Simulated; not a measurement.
**Varying the input for CuCl**

All trials start from this input:

```yaml
crystal:
  lattice:
    - [1.9052976451, 1.1000241083, 3.0543332198]
    - [-1.9052976451, 1.1000241083, 3.0543332198]
    - [0.0, -2.2000482165, 3.0543332198]
  atoms:
    - { symbol: Cu, position: [0.01130603, 0.01130603, 0.01130603], spin: 1.0 }
    - { symbol: Cl, position: [0.75569264, 0.75569264, 0.75569264] }
basis:
  ecutwfc: 420
kpoints:
  mp_grid: { grid: [6, 6, 6] }
hamiltonian:
  xc: pbe
scf:
  occupations: { method: gaussian, width: 0.1 }
  lower_state_search: "off"
output:
  forces: true
  stress: true
  eigenvalues: true
  populations: true
magnetization:
  spin_polarized: true
```

Command:

```bash
dft run input.yaml --threads 1 --pin off --max-ram 1331MiB --backend cpu --events-out ev --progress --plain --runs-dir out
```

The run converges in 14 SCF iterations on 32 irreducible k-points: pressure 2.02 GPa, largest force 0.019 eV/Å, gap on the sampled k-points 0.58 eV, cell moment 0.00 μB. It warns that the starting moments were lost.

These settings were drawn at random to show what each does; none of the numbers is a converged property of the crystal. Each trial's input is given as a difference from the reference's; energies are extrapolated to zero smearing where there is one, and pressure is positive in compression. Charged cells sit in a uniform background, and their pressures hang on that convention.

**Question.** Trial 1:

```diff
 crystal:
   atoms:
-    - { symbol: Cu, position: [0.01130603, 0.01130603, 0.01130603], spin: 1.0 }
+    - { symbol: Cu, position: [0.01130603, 0.01130603, 0.01130603] }
 kpoints:
-  mp_grid: { grid: [6, 6, 6] }
+  mp_grid: { grid: [3, 3, 3] }
 scf:
-  lower_state_search: "off"
 output:
-  populations: true
-magnetization:
-  spin_polarized: true
```

What does the program give?

**Answer.** The run converges in 6 SCF iterations on 6 irreducible k-points: energy 39.1 meV per atom above the reference, pressure 2.70 GPa, largest force 0.011 eV/Å, gap on the sampled k-points 0.58 eV.

**Question.** Trial 2:

```diff
 crystal:
   atoms:
-    - { symbol: Cu, position: [0.01130603, 0.01130603, 0.01130603], spin: 1.0 }
+    - { symbol: Cu, position: [0.01130603, 0.01130603, 0.01130603] }
+total_charge: 0.1
 kpoints:
-  mp_grid: { grid: [6, 6, 6] }
+  mp_grid: { grid: [3, 3, 3] }
 hamiltonian:
-  xc: pbe
+  xc: lda
 scf:
-  lower_state_search: "off"
 output:
-  populations: true
-magnetization:
-  spin_polarized: true
```

What does the program give?

**Answer.** The run converges in 8 SCF iterations on 6 irreducible k-points: pressure -4.87 GPa (with the neutralising background of the charged cell), largest force 0.020 eV/Å, no gap.

**Question.** Trial 3 (origin moved):

```diff
 crystal:
   atoms:
-    - { symbol: Cu, position: [0.01130603, 0.01130603, 0.01130603], spin: 1.0 }
-    - { symbol: Cl, position: [0.75569264, 0.75569264, 0.75569264] }
+    - { symbol: Cu, position: [0.29330603, 0.88830603, 0.03630603] }
+    - { symbol: Cl, position: [1.03769264, 1.63269264, 0.78069264] }
+total_charge: -1
 kpoints:
-  mp_grid: { grid: [6, 6, 6] }
+  mp_grid: { kspacing: 1.3 }
 scf:
-  lower_state_search: "off"
+  max_iter: 300
 output:
-  populations: true
-magnetization:
-  spin_polarized: true
```

How does this run end?

**Answer.** The run converges in 13 SCF iterations on 4 irreducible k-points: pressure 16.56 GPa (with the neutralising background of the charged cell), largest force 0.003 eV/Å, no gap.

**Question.** Trial 4:

```diff
 crystal:
   atoms:
-    - { symbol: Cu, position: [0.01130603, 0.01130603, 0.01130603], spin: 1.0 }
+    - { symbol: Cu, position: [0.01130603, 0.01130603, 0.01130603] }
 basis:
-  ecutwfc: 420
+  ecutwfc: 500
 kpoints:
-  mp_grid: { grid: [6, 6, 6] }
+  mp_grid: { grid: [3, 3, 3] }
 hamiltonian:
-  xc: pbe
+  xc: r2scan
 scf:
-  lower_state_search: "off"
 output:
-  populations: true
-magnetization:
-  spin_polarized: true
```

How does this run end?

**Answer.** The run converges in 7 SCF iterations on 6 irreducible k-points: pressure 0.68 GPa, largest force 0.015 eV/Å, gap on the sampled k-points 0.95 eV.

**Question.** Trial 5 (one atom moved):

```diff
 crystal:
   atoms:
-    - { symbol: Cu, position: [0.01130603, 0.01130603, 0.01130603], spin: 1.0 }
-    - { symbol: Cl, position: [0.75569264, 0.75569264, 0.75569264] }
+    - { symbol: Cu, position: [0.01130603, 0.01130603, 0.01130603] }
+    - { symbol: Cl, position: [0.7632682315, 0.7632682315, 0.7405414569] }
 kpoints:
-  mp_grid: { grid: [6, 6, 6] }
+  mp_grid: { grid: [4, 1, 7] }
 scf:
-  lower_state_search: "off"
 output:
-  populations: true
-magnetization:
-  spin_polarized: true
```

What happens?

**Answer.** The run converges in 7 SCF iterations on 15 irreducible k-points: energy 634 meV per atom above the reference, pressure 10.34 GPa, largest force 1.737 eV/Å, gap on the sampled k-points 0.56 eV. It warns that the mesh lowers the symmetry.

**Question.** Trial 6:

```diff
 crystal:
   atoms:
-    - { symbol: Cu, position: [0.01130603, 0.01130603, 0.01130603], spin: 1.0 }
+    - { symbol: Cu, position: [0.01130603, 0.01130603, 0.01130603] }
 kpoints:
-  mp_grid: { grid: [6, 6, 6] }
+  mp_grid: { grid: [5, 2, 1] }
 scf:
-  lower_state_search: "off"
 output:
-  populations: true
-magnetization:
-  spin_polarized: true
```

How does this run end?

**Answer.** The run converges in 7 SCF iterations on 6 irreducible k-points: energy 744 meV per atom above the reference, pressure 11.54 GPa, largest force 1.866 eV/Å, gap on the sampled k-points 0.54 eV. It warns that the mesh lowers the symmetry.

**Question.** Trial 7 (atoms moved):

```diff
 crystal:
   atoms:
-    - { symbol: Cu, position: [0.01130603, 0.01130603, 0.01130603], spin: 1.0 }
-    - { symbol: Cl, position: [0.75569264, 0.75569264, 0.75569264] }
+    - { symbol: Cu, position: [0.0076163119, -0.0022687243, -0.0007645539] }
+    - { symbol: Cl, position: [0.7885163448, 0.7150411944, 0.7610528016] }
 basis:
+  ecutrho_ratio: 4
 kpoints:
-  mp_grid: { grid: [6, 6, 6] }
+  mp_grid: { grid: [3, 3, 3] }
 hamiltonian:
-  xc: pbe
+  xc: blyp
 scf:
-  lower_state_search: "off"
 output:
-  populations: true
-magnetization:
-  spin_polarized: true
```

How does this run end?

**Answer.** The run converges in 7 SCF iterations on 14 irreducible k-points: pressure 7.22 GPa, largest force 0.304 eV/Å, gap on the sampled k-points 0.69 eV. Forces of BLYP on these PAW sets can be off by 10 %.

Wall times with 2 atoms in the input: LDA single point, 3.1 s; PBE single point (5 runs), 2.2 to 16 s each; BLYP single point, 4.2 s; r2SCAN single point, 5.8 s. They ran on one thread (processor not recorded). This isn't a like-for-like benchmark. The program was a development build.
